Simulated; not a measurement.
SiS2 with an S vacancy: a ladder of calculations

Cell of run 1: a supercell of SiS2 (space group P2_1/c) built from a Materials Project structure (computed, not necessarily an observed phase), with all atoms left at the host's positions.

```xyz
23
Lattice="-1.4298 7.9469 5.7031 4.9942 0.0000 5.7031 6.4240 7.9469 0.0000" Properties=species:S:1:pos:R:3 pbc="T T T"
Si    6.2971   10.8437    3.4935
Si    4.8673   10.8437    9.1966
Si    4.4061    6.8703    5.0611
Si    9.4003   14.8172   10.7642
Si    5.1210    5.0500    2.2095
Si    3.6912    5.0500    7.9126
Si    0.5880    1.0766    0.6420
Si    5.5822    9.0234    6.3451
S     0.6867    4.7937    2.9335
S     5.6809   12.7406    8.6366
S    10.0166    8.7671    5.6211
S     3.5926    8.7671    5.6211
S     4.3075    3.1531    2.7695
S     9.3017   11.1000    8.4726
S     6.3958    7.1266    5.7851
S    -0.0282    7.1266    5.7851
S     5.8582    9.1106    8.4643
S     3.4152   13.0840    5.7934
S     3.4152    5.1371    5.7934
S     4.1301    6.7832    2.9418
S     2.7003    6.7832    8.6449
S     6.5731   10.7566    5.6128
S     6.5731    2.8097    5.6128
```

Atoms are numbered from 1 in the order listed; like atoms form one site, named after its first atom.

Relaxed positions (PBE, cell held):

```
CELL_PARAMETERS angstrom
-1.42981 7.94686 5.70307
4.99417 0.00000 5.70307
6.42398 7.94686 0.00000
ATOMIC_POSITIONS crystal
Si 0.51503 0.18131 0.90759
Si 0.92763 0.68020 0.44821
Si 0.43263 0.45399 0.42851
Si 0.92930 0.94581 0.92319
Si 0.07163 0.32002 0.56937
Si 0.57062 0.80325 0.06574
Si 0.01234 0.98071 0.11842
Si 0.56637 0.56666 0.55125
S 0.46846 0.06617 0.14866
S 0.94578 0.56483 0.66785
S 0.14352 0.80682 0.96353
S 0.65834 0.33721 0.44350
S 0.05168 0.43997 0.34819
S 0.56138 0.94333 0.83133
S 0.34481 0.68745 0.53578
S 0.84090 0.17128 0.04680
S 0.69766 0.80622 0.44894
S 0.94780 0.06774 0.68849
S 0.44356 0.55990 0.19162
S 0.30596 0.20603 0.55750
S 0.80767 0.69522 0.04635
S 0.51631 0.47844 0.80660
S 0.04646 0.94743 0.31032
```

All runs are DFT with the program (plane waves and PAW, scalar-relativistic unless spin–orbit coupling is named, Γ-centred meshes, Fermi–Dirac smearing where given) in this cell, at cell charge +2.

Run 1: PBE, atoms at the host's positions; 420 eV, 3×3×3 k-points, smearing 0.01 eV.
Run 2: PBE, atoms relaxed; 420 eV, 3×3×3 k-points, smearing 0.01 eV.
Run 3: r2SCAN, at the relaxed atoms; 500 eV, 3×3×3 k-points, smearing 0.01 eV.

```csv
run,S9 V_zz (η),S11 V_zz (η),S14 V_zz (η),S16 V_zz (η),S22 V_zz (η)
1,11.41 (0.93),10.93 (0.85),13.19 (0.80),13.00 (0.83),15.76 (0.95)
2,?,?,?,?,?
3,-11.19 (0.61),-10.76 (0.59),-12.70 (0.68),-12.04 (0.58),11.71 (0.88)
```

V_zz in 10²¹ V/m²; 5 of the 23 sets of like atoms are followed.

(1) Estimate the row of run 2.

Results:

(1) S9: -11.28 (0.62); S11: -10.76 (0.60); S14: -12.86 (0.68); S16: -12.12 (0.59); S22: 11.91 (0.91). It lies nearest to run 3, from whose tensors on these sites it differs by 0.34 at most (largest principal value of the difference, on S22). Taken one at a time, the positions of the atoms (as given or relaxed) move the tensors on these sites by up to 18.63 (largest principal value of the change, on S22), the functional (r2SCAN with its higher cutoff) by 0.34 (S22). On some sites the largest principal value moves to another axis from run to run, and the sign of V_zz can flip with it.

The defect repeats with the cell of 23 atoms, so it feels its images: sites between two images don't show the values beside a lone defect, and zeros or small values of η there can come from the images' arrangement. S carries a gradient in the pure host already, so the values there aren't the defect's effect alone. A uniform background compensates the cell's charge. In run 1 the atoms aren't at the calculated equilibrium (largest force 1.8 eV/Å). In run 1 the defect cell has no gap above 0.1 eV, so the values hang on the smearing and the k-mesh. Run 1: The run isn't spin-polarised, and a state with spin may lie lower.

Run times: 3 timed runs behind this (inputs of 23 atoms) took 2 to 8.1 min of wall time each, on one thread of Arm Neoverse V2. Launch command: `dft run input.yaml --threads 1 --pin off --max-ram 3072MiB --backend cpu --events-out ev --progress --plain --runs-dir out`. The machines were shared, and the program was a development build.
